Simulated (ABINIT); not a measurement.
# Cr (P6_3/mmc) in ABINIT: reference runs, part 2 of 2

ABINIT 10.8.3 (patched build). Earlier steps stand in the parts before.

## 3. Single point, PBE, collinear spin, ferromagnetic start

The input, run.py:

```python
import json, os
import numpy as np
from ase.units import GPa
from ase.calculators.abinit import Abinit, AbinitProfile
from ase import Atoms

atoms = Atoms(['Cr', 'Cr'],
              cell=[[2.714, 0.0, 0.0], [-1.357, 2.3503929459, 0.0], [0.0, 0.0, 4.41]],
              scaled_positions=[[0.6666666667, 0.3333333333, 0.75], [0.3333333333, 0.6666666667, 0.25]],
              pbc=True)
atoms.set_initial_magnetic_moments([3.0, 3.0])

profile = AbinitProfile(command='abinit', pp_paths=[os.path.abspath('pseudos')])
params = dict(
    pps='pawxml', xc='PBE',
    ecut=625.8619,
    pawecutdg=1224.5124,
    kptopt=1,
    ngkpt=[11, 11, 6],
    nshiftk=1,
    shiftk=[0.0, 0.0, 0.0],
    ixc=11,
    nband=20,
    occopt=3,
    tsmear=0.05,
    nstep=100,
    tolvrs=1e-09,
    prtwf=0,
    prtden=0,
)

atoms.calc = Abinit(profile=profile, directory='run', **params)
energy = atoms.get_potential_energy()
forces = atoms.get_forces()
stress = atoms.get_stress()
print(f'energy {energy:.6f} eV')
print('forces (eV/A)')
print(np.round(forces, 5))
print('stress (GPa, Voigt, tension positive)', np.round(stress / GPa, 4))
json.dump(dict(energy=energy, forces=forces.tolist(), stress=stress.tolist(), cell=atoms.cell.tolist(), frac=atoms.get_scaled_positions(wrap=False).tolist()), open('results.json', 'w'))
```

Potentials or basis: JTH PAW PBE v2.0.

Command:

```
python run.py
```

Log:

```text
energy -4756.257531 eV
forces (eV/A)
[[-0.  0. -0.]
 [ 0. -0. -0.]]
stress (GPa, Voigt, tension positive) [26.8813 26.8813 22.4165  0.      0.      0.    ]
```

abinit.in:

```text
spinat
0.00000000000000 0.00000000000000 3.00000000000000
0.00000000000000 0.00000000000000 3.00000000000000
ecut 625.8619 eV
ixc 11
kptopt 1
natom 2
nband 20
ngkpt
11 11 6
nshiftk 1
nsppol 2
nstep 100
occopt 3
pawecutdg 1224.5124 eV
prtden 0
prtwf 0
shiftk
0.0 0.0 0.0
tolvrs 1e-09
tsmear 0.05 eV
#Definition of the unit cell
acell
1.00000000000000 1.00000000000000 1.00000000000000 Angstrom
rprim
2.71400000000000 0.00000000000000 0.00000000000000
-1.35700000000000 2.35039294590000 0.00000000000000
0.00000000000000 0.00000000000000 4.41000000000000
chkprim 0 # Allow non-primitive cells
#Definition of the atom types
ntypat 1
znucl 24
#Enumerate different atomic species
typat
 1 1
pseudos "./pseudos/Cr.GGA_PBE-JTH.xml"
#Definition of the atoms
xcart
2.56435835301715 1.48053298513530 6.25026916120564
-0.00000000025644 2.96106597071475 2.08342305373521
chkexit 1 # abinit.exit file in the running directory terminates after the current SCF
```

abinit.abo:

```text
.Version 10.8.3 of ABINIT
 Symmetries : space group P6_3/m m c (#194); Bravais hP (primitive hexag.)
================================================================================
 Values of the parameters that define the memory need of the present run
     intxc =       0    ionmov =       0      iscf =      17    lmnmax =      18
     lnmax =       6     mgfft =      36  mpssoang =       3    mqgrid =    3001
     natom =       2  nloc_mem =       2    nspden =       2   nspinor =       1
    nsppol =       2      nsym =      24    n1xccc =       1    ntypat =       1
    occopt =       3   xclevel =       2
       mpw =        1021          nfft =       20736          nkpt =          64
 PAW method is used; the additional fine FFT grid is defined by:
   mgfftf=        54    nfftf =     55296
================================================================================
================================================================================

--------------------------------------------------------------------------------
------------- Echo of variables that govern the present computation ------------
--------------------------------------------------------------------------------
 -outvars: echo values of preprocessed input variables --------
            acell      1.8897261259E+00  1.8897261259E+00  1.8897261259E+00 Bohr
              amu      5.19961000E+01
          chkexit           1
          chkprim           0
             ecut      2.30000006E+01 Hartree
                       outvar_i_n : Printing only first  50 k-points.
              ixc          11
                       outvar_i_n : Printing only first  50 k-points.
         kptrlatt       11    0    0      0   11    0      0    0    6
          kptrlen      5.00021533E+01
            natom           2
[... 439 lines left out ...]
total_energy_dc_eV  : -4.75625696346897E+03
...

--- !EnergyTermsWithPAWCore
iteration_state     : {dtset: 1, }
comment             : 'Components of total free energy, including PAW core contributions'
Total energy        : -2.10170335821513E+03
Total energy DC     : -2.10170333736181E+03
Total energy (eV)   : -5.71902618548671E+04
Total energy DC (eV): -5.71902612874196E+04
...

 Cartesian components of stress tensor (hartree/bohr^3)
  sigma(1 1)=  9.13678241E-04  sigma(3 2)=  0.00000000E+00
  sigma(2 2)=  9.13678240E-04  sigma(3 1)=  0.00000000E+00
  sigma(3 3)=  7.61921171E-04  sigma(2 1)=  0.00000000E+00

-Cartesian components of stress tensor (GPa)         [Pressure= -2.5393E+01 GPa]
- sigma(1 1)=  2.68813419E+01  sigma(3 2)=  0.00000000E+00
- sigma(2 2)=  2.68813419E+01  sigma(3 1)=  0.00000000E+00
- sigma(3 3)=  2.24164948E+01  sigma(2 1)=  0.00000000E+00

== END DATASET(S) ==============================================================
================================================================================

 -outvars: echo values of variables after computation  --------
            acell      1.8897261259E+00  1.8897261259E+00  1.8897261259E+00 Bohr
           etotal     -1.7478921950E+02
            fcart     -1.3125336111E-29  2.2733749010E-29 -0.0000000000E+00
                       1.3125336111E-29 -2.2733749010E-29 -0.0000000000E+00
            rprim      2.7140000000E+00  0.0000000000E+00  0.0000000000E+00
                      -1.3570000000E+00  2.3503929459E+00  0.0000000000E+00
                       0.0000000000E+00  0.0000000000E+00  4.4100000000E+00
           strten      9.1367824144E-04  9.1367824038E-04  7.6192117076E-04
                       0.0000000000E+00  0.0000000000E+00  0.0000000000E+00
           xangst      1.3570000000E+00  7.8346431526E-01  3.3074999999E+00
                      -2.5440443481E-11  1.5669286306E+00  1.1024999999E+00
             xred      6.6666666665E-01  3.3333333331E-01  7.4999999998E-01
                       3.3333333331E-01  6.6666666665E-01  2.4999999998E-01
 Calculation completed.
```

Results:

- Free energy: -4756.2570 eV
- Pressure: -25.4 GPa
- Band gap on the k mesh: none (metal or under the smearing width)
- Net moment: 1.71 μB per cell
- Site moments: Cr +0.75 μB
- Valence electrons inside the program's atomic spheres: Cr 12.01 (radii [1.1156] Å)

Caveat: so large a pressure means that the cell lies far from this level's equilibrium, or that cutoff or potentials fall short.
